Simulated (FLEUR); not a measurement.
# Cs (Fm-3m) in FLEUR: further runs

Runs on Cs. Level: PBE. Tasks: single point.

Program: FLEUR MaX-R8.1 (later development tree). These are calculated values, not measurements. Logs are shortened: lines on timing, memory, paths and dates and some standing lists are left out, and cuts for length are marked.

**1. The crystal as given**

Symmetry: Fm-3m, No. 225, cubic system. Conventional cell: a = 7.897 Å, b = 7.897 Å, c = 7.897 Å, α = 90.00°, β = 90.00°, γ = 90.00°.

This isn't the form of Cs at room conditions, which is bcc.

**2. Single point, PBE**

The input, inp.xml:

```xml
<?xml version="1.0" encoding="UTF-8" standalone="no"?>
<fleurInput fleurInputVersion="0.39">
   <comment>
      Cs                                                                                                  
   </comment>
   <calculationSetup>
      <cutoffs Kmax="4.1" Gmax="12.7" GmaxXC="12.7" numbands="0"/>
      <scfLoop itmax="60" minDistance="0.00001" maxIterBroyd="15" imix="Anderson" alpha="0.05" precondParam="0.0" spinf="2.0" sdNocoIR="T"/>
      <coreElectrons ctail="T" frcor="F" kcrel="0" coretail_lmax="0"/>
      <xcFunctional name="pbe" relativisticCorrections="F"/>
      <magnetism jspins="1"/>
      <soc l_soc="F" theta="0.0" phi="0.0" spav="F"/>
      <expertModes spex="0" secvar="F"/>
      <geometryOptimization l_f="T" forcealpha="1.0" forcemix="BFGS" epsdisp="0.0005" epsforce="0.0002"/>
      <ldaU l_linMix="F" mixParam="0.05" spinf="1.0"/>
   </calculationSetup>
   <cell>
      <bzIntegration valenceElectrons="19.0" mode="hist" fermiSmearingEnergy="0.00183747">
         <kPointListSelection listName="default-1"/>
         <!-- k-points included here -->
         <xi:include xmlns:xi="http://www.w3.org/2001/XInclude" href="kpts.xml"> </xi:include>
      </bzIntegration>
      <!-- symmetry operations included here -->
      <xi:include xmlns:xi="http://www.w3.org/2001/XInclude" href="sym.xml"> </xi:include>
      <bulkLattice scale="1.0">
         <bravaisMatrix>
            <row-1>    0.0000000000000000     7.4612731965698726     7.4612731965698726</row-1>
            <row-2>    7.4612731965698726     0.0000000000000000     7.4612731965698726</row-2>
            <row-3>    7.4612731965698726     7.4612731965698726     0.0000000000000000</row-3>
         </bravaisMatrix>
      </bulkLattice>
   </cell>
   <atomSpecies>
      <species name="Cesium (Cs)" element="Cs" atomicNumber="55">
         <mtSphere radius="2.66" gridPoints="879" logIncrement="0.015"/>
         <atomicCutoffs lmax="11" lnonsphr="8"/>
         <electronConfig flipSpins="F">
            <coreConfig>(1s1/2) (2s1/2) (2p1/2) (2p3/2) (3s1/2) (3p1/2) (3p3/2) (4s1/2) (3d3/2) (3d5/2) (4p1/2) (4p3/2)</coreConfig>
            <valenceConfig>(5s1/2) (4d3/2) (4d5/2) (5p1/2) (5p3/2) (6s1/2)</valenceConfig>
            <stateOccupation state="(6s1/2)" spinUp="0.500000" spinDown="0.500000"/>
         </electronConfig>
         <energyParameters s="6" p="5" d="4" f="4"/>
         <lo type="SCLO" l="0" n="5" eDeriv="0"/>
         <lo type="HELO" l="1" n="6" eDeriv="0"/>
         <lo type="HELO" l="1" n="6" eDeriv="1"/>
         <lo type="HELO" l="2" n="5" eDeriv="0"/>
         <lo type="HELO" l="2" n="5" eDeriv="1"/>
         <lo type="SCLO" l="3" n="4" eDeriv="2"/>
      </species>
   </atomSpecies>
   <atomGroups>
      <atomGroup species="Cesium (Cs)">
         <relPos label="                   1">.0000000000 .0000000000 .0000000000</relPos>
         <force calculate="T" relaxXYZ="TTT"/>
      </atomGroup>
   </atomGroups>
   <output dos="F" band="F" slice="F">
      <checks vchk="F" cdinf="F"/>
      <bandDOS minEnergy="-.5*Htr" maxEnergy="0.5*Htr" sigma="0.015" storeEVData="T"/>
      <vacuumDOS vacdos="F" integ="F" star="F" nstars="0" locx1="0.0" locy1="0.0" locx2="0.0" locy2="0.0" nstm="0" tworkf="0.0"/>
      <unfoldingBand unfoldBand="F" supercellX="1" supercellY="1" supercellZ="1"/>
      <plotting iplot="0" polar="F">
         <plot TwoD="T" vec1="  1.0  0.0  0.0" vec2="  0.0  1.0  0.0" vec3="  0.0  0.0  1.0" zero="  0.0  0.0  0.0" file="plot"/>
      </plotting>
      <chargeDensitySlicing numkpt="0" minEigenval="0.0" maxEigenval="0.0" nnne="0" pallst="F"/>
      <specialOutput eonly="F"/>
      <moessbauerParams electricFieldGradient="T" isomerShift="T" coreHyperfine="T" valenceHyperfine="T"/>
      <magneticCircularDichroism mcd="F" energyLo="-10.0" energyUp="0.0"/>
   </output>
  <!-- We include the file relax.xml here to enable relaxations (see documentation) -->
  <xi:include xmlns:xi="http://www.w3.org/2001/XInclude" href="relax.xml"> <xi:fallback/> </xi:include>
</fleurInput>
```

The input, crystal.txt:

```
Cs
&input cartesian=F /
0.0000000000  3.9483357400  3.9483357400
3.9483357400  0.0000000000  3.9483357400
3.9483357400  3.9483357400  0.0000000000
1.8897261246
1.0 1.0 1.0

1
55 0.0000000000  0.0000000000  0.0000000000

&kpt div1=6 div2=6 div3=6 gamma=T /
```

Potentials or basis: all-electron, FLAPW.

Run with:

```sh
> inpgen -f crystal.txt -profile fastHighL
> # inp.xml edited to the form shown
> fleur_MPI
```

Output:

```text
Welcome to FLEUR        (www.flapw.de)
      MaX-Release 8.1          (www.max-centre.eu)

 ========== k-point set info ==========
 Selected k-point list: default-1
 k-point list type: mesh
 6 x 6 x 6
 Number of k points: 16

 ------------Calculation Setup---------------------------
 Number of MPI-tasks      :            1
 Number of PE/node        :            1
 Number of OMP-threads    :            1
 Most efficient MPI parallelization for:
           1           2           4           8          16
 Additional eigenvalue parallelization possible
 Number of basis functions:         1024
 Approximate size of matrices (H+S) per k-point:         0.016 GB
 --------------------------------------------------------
 Iteration:     1   Distance:       1.59792254 me/bohr^3
 Iteration:     2   Distance:       1.49602457 me/bohr^3
 Iteration:     3   Distance:       0.42345816 me/bohr^3
 Iteration:     4   Distance:       0.23258916 me/bohr^3
 Iteration:     5   Distance:       0.08569193 me/bohr^3
 Iteration:     6   Distance:       0.02017731 me/bohr^3
 Iteration:     7   Distance:       0.01285460 me/bohr^3
 Iteration:     8   Distance:       0.00242267 me/bohr^3
 Iteration:     9   Distance:       0.00157424 me/bohr^3
 Iteration:    10   Distance:       0.00025318 me/bohr^3
 Iteration:    11   Distance:       0.00002276 me/bohr^3
 Iteration:    12   Distance:       0.00002283 me/bohr^3
 Iteration:    13   Distance:       0.00000198 me/bohr^3

 ********************************************************************
 Run finished successfully
 Stop message:
   Structural relaxation: Done
 ********************************************************************
```

out.xml (last iteration):

```text
<iteration numberForCurrentRun="   14" overallNumber="   14">
         <energyParameters units="Htr">
            <atomicEP atomType="1" spin="1" branch="6s" branchLowest="-0.58" branchHighest="3.14" value="-0.0139926916"/>
            <atomicEP atomType="1" spin="1" branch="5p" branchLowest="-5.73" branchHighest="0.10" value="-0.3373159630"/>
            <atomicEP atomType="1" spin="1" branch="4d" branchLowest="-25.83" branchHighest="-2.55" value="-2.5204919330"/>
            <atomicEP atomType="1" spin="1" branch="4f" branchLowest="-9.99" branchHighest="0.69" value="0.2430412105"/>
            <loAtomicEP atomType="1" spin="1" branch="5s" branchLowest="-7.92" branchHighest="-0.58" value="-0.8178127504"/>
            <heloAtomicEP atomType="1" spin="1" branch="6p" branchLowest="2.52" branchHighest="2.52" value="2.5243047882"/>
            <heloAtomicEP atomType="1" spin="1" branch="6p" branchLowest="2.52" branchHighest="2.52" value="2.5243047882"/>
            <heloAtomicEP atomType="1" spin="1" branch="5d" branchLowest="0.84" branchHighest="0.84" value="0.8356671840"/>
            <heloAtomicEP atomType="1" spin="1" branch="5d" branchLowest="0.84" branchHighest="0.84" value="0.8356671840"/>
            <loAtomicEP atomType="1" spin="1" branch="4f" branchLowest="-9.99" branchHighest="0.69" value="0.2430030771"/>
         </energyParameters>
         <eigenvalues>
            <eigenvaluesAt spin="1" ikpt="1" k_x="0.00000000" k_y="0.00000000" k_z="0.00000000">
                      -2.5534351040       -2.5534351040       -2.5534319358       -2.5534319358       -2.5534319358
                      -0.8094884870       -0.3226529560       -0.3226529560       -0.3226529560        0.0092779913
                       0.1569538588        0.1569538588        0.1569538588        0.1944657369        0.1944657369
            </eigenvaluesAt>
            <eigenvaluesAt spin="1" ikpt="2" k_x="0.00000000" k_y="0.00000000" k_z="0.16666667">
                      -2.5534349587       -2.5534349587       -2.5534321354       -2.5534320066       -2.5534320066
                      -0.8094488481       -0.3236571308       -0.3227899035       -0.3227899035        0.0190587128
                       0.1403678785        0.1603062324        0.1603062324        0.1886595984        0.1886595984
            </eigenvaluesAt>
            <eigenvaluesAt spin="1" ikpt="3" k_x="0.00000000" k_y="0.00000000" k_z="0.33333333">
                      -2.5534348771       -2.5534348771       -2.5534321021       -2.5534321021       -2.5534320684
                      -0.8093695047       -0.3256210864       -0.3230627157       -0.3230627157        0.0447233753
                       0.1142084184        0.1563551625        0.1563551625        0.2012492723        0.2012492723
            </eigenvaluesAt>
            <eigenvaluesAt spin="1" ikpt="4" k_x="0.00000000" k_y="0.00000000" k_z="0.50000000">
[... 23 lines left out ...]
            <state n="4" l="0" j="0.5" energy="-7.9161514095" weight="1.0000000000"/>
            <state n="3" l="2" j="1.5" energy="-26.1447337978" weight="2.0000000000"/>
            <state n="3" l="2" j="2.5" energy="-25.6179894605" weight="3.0000000000"/>
            <state n="4" l="1" j="0.5" energy="-6.0856592265" weight="1.0000000000"/>
            <state n="4" l="1" j="1.5" energy="-5.5795881904" weight="2.0000000000"/>
         </coreStates>
         <allElectronCharges>
            <spinDependentCharge spin="1" total="55.0000000" interstitial="2.2939201" mtSpheres="52.7060799"/>
            <totalCharge value="54.9999999962"/>
         </allElectronCharges>
         <moessbauerParams unitsHFF="kG" unitsIS="e/bohr^3" unitsEFG="Htr/bohr^2">
            <coreIsomerShift atomType="1" isTotal="302755.21503">
               <shell n="1" l="0" isomerShift="261745.65436"/>
               <shell n="2" l="0" isomerShift="31908.24342"/>
               <shell n="2" l="1" isomerShift="956.54724"/>
               <shell n="3" l="0" isomerShift="6457.49224"/>
               <shell n="3" l="1" isomerShift="211.11746"/>
               <shell n="4" l="0" isomerShift="1431.74433"/>
               <shell n="3" l="2" isomerShift="0.00005"/>
               <shell n="4" l="1" isomerShift="44.41594"/>
            </coreIsomerShift>
            <isomerShift atomType="1" nucleusRadius="0.0001205" averageDensity="302980.81817"/>
            <electricFieldGradient atomType="1" VXX="0.00000" VYY="0.00000" VZZ="0.00000" asymParam="0.00000">
            </electricFieldGradient>
         </moessbauerParams>
         <totalEnergy                                    value="    -7790.2855872306" units="Htr">
            <sumOfEigenvalues                            value="    -4790.1360270750">
               <coreElectrons value="-4761.0853114105"/>
               <valenceElectrons value="-29.0507156645"/>
            </sumOfEigenvalues>
            <densityCoulombPotentialIntegral value="-12834.3520909708"/>
            <densityEffectivePotentialIntegral value="-13085.9505062252"/>
            <chargeDenXCDenIntegral value="-192.6950052361"/>
            <FockExchangeEnergyValence value="0.0000000000"/>
            <FockExchangeEnergyCore value="0.0000000000"/>
            <atomTypeDependentContributions atomType="1">
               <electronNucleiInteractionDifferentMTs value="9454.9134268658"/>
               <MadelungTerm value="-21.3155887936"/>
            </atomTypeDependentContributions>
            <tkbTimesEntropy value="0.0005135148"/>
            <freeEnergy value="-7790.2861007455"/>
            <extrapolationTo0K value="-7790.2858439880"/>
         </totalEnergy>
         <totalForcesOnRepresentativeAtoms units="Htr/bohr">
            <forceTotal atomType="1" x="0.000000" y="0.000000" z="0.000000" F_x="0.00000000" F_y="0.00000000" F_z="0.00000000"/>
         </totalForcesOnRepresentativeAtoms>
      </iteration>
```

It took 68 s on 1 thread of Intel Xeon Platinum 8488C (Sapphire Rapids), shared host; peak memory 0.1 GiB.

What came out:

| Quantity | Value |
| --- | --- |
| Free energy | -211984.4841 eV |
| Band gap on the k mesh | none (metal or under the smearing width) |
| Valence electrons inside the program's atomic spheres | Cs 16.71 (radii Cs 2.66 bohr) |

Levels at points of the mesh, in eV from the Fermi level:
| k point | band 7 | band 8 | band 9 | band 10 | band 11 | band 12 | band 13 | band 14 |
| --- | --- | --- | --- | --- | --- | --- | --- | --- |
| (0.00, 0.00, 0.00) | -10.62 | -10.62 | -10.62 | -1.59 | 2.43 | 2.43 | 2.43 | 3.45 |
| (0.00, 0.00, 0.50) | -10.73 | -10.63 | -10.63 | 0.01 | 0.73 | 2.30 | 2.30 | 4.20 |
| (0.00, 0.50, 0.50) | -10.72 | -10.66 | -10.66 | 0.34 | 1.10 | 1.35 | 3.81 | 3.81 |

Core levels (eV from the Fermi level):
| atom | levels |
| --- | --- |
| 1 Cs | 1s1/2 -35769.5, 2s1/2 -5606.5, 2p1/2 -5274.0, 2p3/2 -4921.7, 3s1/2 -1163.4, 3p1/2 -1024.6, 3p3/2 -957.1, 4s1/2 -217.2, 3d3/2 -713.3, 3d5/2 -698.9, 4p1/2 -167.4, 4p3/2 -153.7 |

Spin-orbit coupling is left out, which matters for the levels of Cs.

**3. Single point, PBE (cell strained at random at fixed volume)**

Changes to inp.xml since step 2:

```diff
@@ -26,5 +26,5 @@
          <bravaisMatrix>
-            <row-1>    0.0000000000000000     7.4612731965698726     7.4612731965698726</row-1>
-            <row-2>    7.4612731965698726     0.0000000000000000     7.4612731965698726</row-2>
-            <row-3>    7.4612731965698726     7.4612731965698726     0.0000000000000000</row-3>
+            <row-1>   -0.1568850628642920     7.3872361080629618     7.4612547906374189</row-1>
+            <row-2>    7.3562691660591417    -0.1157570634884976     7.4201267912616249</row-2>
+            <row-3>    7.3750530437376653     7.3648938760918155    -0.1345428308931462</row-3>
          </bravaisMatrix>
```

The input, crystal.txt:

```
Cs
&input cartesian=F /
-0.0830200000  3.9091570000  3.9483260000
3.8927700000  -0.0612560000  3.9265620000
3.9027100000  3.8973340000  -0.0711970000
1.8897261246
1.0 1.0 1.0

1
55 0.0037580000  0.0101000000  -0.0040670000

&kpt div1=6 div2=6 div3=6 gamma=T /
```

Potentials or basis: all-electron, FLAPW.

Run with:

```sh
> inpgen -f crystal.txt -profile fastHighL
> # inp.xml edited to the form shown
> fleur_MPI
```

Output:

```text
Welcome to FLEUR        (www.flapw.de)
      MaX-Release 8.1          (www.max-centre.eu)

 ========== k-point set info ==========
 Selected k-point list: default-1
 k-point list type: mesh
 6 x 6 x 6
 Number of k points: 112

 ------------Calculation Setup---------------------------
 Number of MPI-tasks      :            1
 Number of PE/node        :            1
 Number of OMP-threads    :            1
 Most efficient MPI parallelization for:
           1           2           4           7           8          14          16          28          56         112
 Additional eigenvalue parallelization possible
 Number of basis functions:         1021
 Approximate size of matrices (H+S) per k-point:         0.016 GB
 --------------------------------------------------------
 Iteration:     1   Distance:       1.59771305 me/bohr^3
 Iteration:     2   Distance:       1.49583559 me/bohr^3
 Iteration:     3   Distance:       0.42334591 me/bohr^3
 Iteration:     4   Distance:       0.23385171 me/bohr^3
 Iteration:     5   Distance:       0.08562802 me/bohr^3
 Iteration:     6   Distance:       0.02021939 me/bohr^3
 Iteration:     7   Distance:       0.01283905 me/bohr^3
 Iteration:     8   Distance:       0.00242108 me/bohr^3
 Iteration:     9   Distance:       0.00157148 me/bohr^3
 Iteration:    10   Distance:       0.00025599 me/bohr^3
 Iteration:    11   Distance:       0.00002418 me/bohr^3
 Iteration:    12   Distance:       0.00002409 me/bohr^3
 Iteration:    13   Distance:       0.00000370 me/bohr^3

 ********************************************************************
 Run finished successfully
 Stop message:
   Structural relaxation: Done
 ********************************************************************
```

out.xml (last iteration):

```text
<iteration numberForCurrentRun="   14" overallNumber="   14">
         <energyParameters units="Htr">
            <atomicEP atomType="1" spin="1" branch="6s" branchLowest="-0.58" branchHighest="3.14" value="-0.0140063309"/>
            <atomicEP atomType="1" spin="1" branch="5p" branchLowest="-5.73" branchHighest="0.10" value="-0.3373280546"/>
            <atomicEP atomType="1" spin="1" branch="4d" branchLowest="-25.83" branchHighest="-2.55" value="-2.5205050531"/>
            <atomicEP atomType="1" spin="1" branch="4f" branchLowest="-9.99" branchHighest="0.69" value="0.2430276162"/>
            <loAtomicEP atomType="1" spin="1" branch="5s" branchLowest="-7.92" branchHighest="-0.58" value="-0.8178247537"/>
            <heloAtomicEP atomType="1" spin="1" branch="6p" branchLowest="2.52" branchHighest="2.52" value="2.5242927774"/>
            <heloAtomicEP atomType="1" spin="1" branch="6p" branchLowest="2.52" branchHighest="2.52" value="2.5242927774"/>
            <heloAtomicEP atomType="1" spin="1" branch="5d" branchLowest="0.84" branchHighest="0.84" value="0.8356558523"/>
            <heloAtomicEP atomType="1" spin="1" branch="5d" branchLowest="0.84" branchHighest="0.84" value="0.8356558523"/>
            <loAtomicEP atomType="1" spin="1" branch="4f" branchLowest="-9.99" branchHighest="0.69" value="0.2429894833"/>
         </energyParameters>
[... 73 lines left out ...]
            <FockExchangeEnergyValence value="0.0000000000"/>
            <FockExchangeEnergyCore value="0.0000000000"/>
            <atomTypeDependentContributions atomType="1">
               <electronNucleiInteractionDifferentMTs value="9454.9132818762"/>
               <MadelungTerm value="-21.3153752499"/>
            </atomTypeDependentContributions>
            <tkbTimesEntropy value="0.0005144908"/>
            <freeEnergy value="-7790.2860869302"/>
            <extrapolationTo0K value="-7790.2858296848"/>
         </totalEnergy>
         <totalForcesOnRepresentativeAtoms units="Htr/bohr">
            <forceTotal atomType="1" x="0.000000" y="0.000000" z="0.000000" F_x="0.00000000" F_y="0.00000000" F_z="0.00000000"/>
         </totalForcesOnRepresentativeAtoms>
      </iteration>
```

Run time: 7.7 min. Hardware: 1 thread of Intel Xeon Platinum 8488C (Sapphire Rapids), shared host; peak memory 0.13 GiB.

What came out:

- Free energy: -211984.4837 eV
- Band gap on the k mesh: none (metal or under the smearing width)
- Valence electrons inside the program's atomic spheres: Cs 16.71 (radii Cs 2.66 bohr)

Core levels (eV from the Fermi level):
| atom | levels |
| --- | --- |
| 1 Cs | 1s1/2 -35769.5, 2s1/2 -5606.5, 2p1/2 -5274.0, 2p3/2 -4921.8, 3s1/2 -1163.4, 3p1/2 -1024.6, 3p3/2 -957.1, 4s1/2 -217.2, 3d3/2 -713.3, 3d5/2 -698.9, 4p1/2 -167.4, 4p3/2 -153.7 |
